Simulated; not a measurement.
**InGaP2: convergence and cost**

An exercise on one series of results from a longer session: the logs are not shown, and one member is left open.

Computed with an electronic-structure code (DFT r2SCAN, scalar-relativistic, plane waves, PAW for the base; runs at other levels say so in their headings and inputs, unless a step's input says otherwise).

1 further run of the same task is left out (set aside as unsound or not needed). Runs told in other sessions of the task aren't counted.

## The structure to begin with

The structure is trigonal, space group R3m (No. 160). The conventional cell has a = 4.055 Å, b = 4.055 Å, c = 19.903 Å, α = 90.00°, β = 90.00°, γ = 120.00°. In (site symmetry 3m) is surrounded by 4 P at 2.52 to 2.58 Å. Ga (site symmetry 3m) is surrounded by 4 P at 2.38 to 2.45 Å. P (site symmetry 3m) is surrounded by 1 Ga at 2.38 Å and 3 In at 2.52 Å. P (site symmetry 3m) is surrounded by 3 Ga at 2.45 Å and 1 In at 2.58 Å.

As a file:

```
CELL_PARAMETERS angstrom
2.02737 1.17050 6.63434
-2.02737 1.17050 6.63434
0.00000 -2.34101 6.63434
ATOMIC_POSITIONS crystal
In 0.50025 0.50025 0.50025
Ga 0.00022 0.00022 0.00022
P 0.11958 0.11958 0.11958
P 0.62996 0.62996 0.62996
```

The structure comes from the Materials Project (structure only); it is used as listed.

## The base input

The input, input.yaml:

```yaml
crystal:
  lattice:
    - [2.0273717651, 1.1705036343, 6.6343427726]
    - [-2.0273717651, 1.1705036343, 6.6343427726]
    - [0.0, -2.3410072687, 6.6343427726]
  atoms:
    - { symbol: In, position: [0.500247, 0.500247, 0.500247] }
    - { symbol: Ga, position: [0.000219, 0.000219, 0.000219] }
    - { symbol: P, position: [0.119575, 0.119575, 0.119575] }
    - { symbol: P, position: [0.629958, 0.629958, 0.629958] }
basis:
  ecutwfc: 500
kpoints:
  mp_grid: { grid: [12, 12, 12] }
hamiltonian:
  xc: r2scan
scf:
  occupations: { method: gaussian, width: 0.02 }
output:
  forces: true
  stress: true
  eigenvalues: true
  populations: true
  write_density: true
  write_potential: true
  elf: true
  volumetric_format: npy
```

It was run beforehand and gave: -2730.5103 eV/atom at zero smearing, pressure -1.94 GPa, largest force 0.049 eV/Å, gap on the mesh 0.95 eV, in 7 SCF cycles and 1.8 min.

The first run:

The input, input.yaml:

```yaml
crystal:
  lattice:
    - [2.0273717651, 1.1705036343, 6.6343427726]
    - [-2.0273717651, 1.1705036343, 6.6343427726]
    - [0.0, -2.3410072687, 6.6343427726]
  atoms:
    - { symbol: In, position: [0.500247, 0.500247, 0.500247] }
    - { symbol: Ga, position: [0.000219, 0.000219, 0.000219] }
    - { symbol: P, position: [0.119575, 0.119575, 0.119575] }
    - { symbol: P, position: [0.629958, 0.629958, 0.629958] }
basis:
  ecutwfc: 420
kpoints:
  mp_grid: { grid: [12, 12, 12] }
hamiltonian:
  xc: lda
scf:
  occupations: { method: gaussian, width: 0.02 }
output:
  forces: true
  stress: true
  eigenvalues: true
relax:
  adjacent_minimum: "off"
  f_tol: 0.01
  max_steps: 60
  cell: { stress_tol: 0.05 }
```

Launch:

```console
$ dft run input.yaml --threads 1 --pin off --max-ram 2560MiB --backend cpu --events-out ev --progress --plain --runs-dir out
```

Steps of the session up to this table: Relaxation, functional: LDA; Relaxation, functional: PBEsol; Relaxation, functional: PBE; Relaxation, functional: r2SCAN.

One of the session's tables, all rows but one given; the rest of the session is left out.

It belongs to the step «The sweep of the functional of a full relaxation side by side». 

```
functional  a (Å)   c (Å)  volume (Å³/atom)  gap on the mesh (eV)
       LDA  3.964  19.517             22.13                  0.68
    PBEsol  3.999  19.686             22.72                  0.66
       PBE      ?       ?                 ?                     ?
    r2SCAN  4.014  19.765             22.98                  1.08
```

**Question.** Estimate the row for PBE.

As computed: a (Å): 4.053; c (Å): 19.936; volume (Å³/atom): 23.64; gap on the mesh (eV): 0.53. In the column «a (Å)» it is the highest.

Wall-clock times with 4 atoms in the input, where recorded: r2SCAN single point, 91 s; PBE cell relaxation, 2.5 min; PBEsol cell relaxation, 3 min; LDA cell relaxation, 3.1 min; r2SCAN cell relaxation, 7 min. They ran on one thread of Intel Xeon Platinum 8259CL (Skylake/Cascade Lake) or virtual AMD Turin (Zen 5). The times give a sense of scale, and aren't a controlled comparison. The hosts were shared with other jobs. The program was a development build.
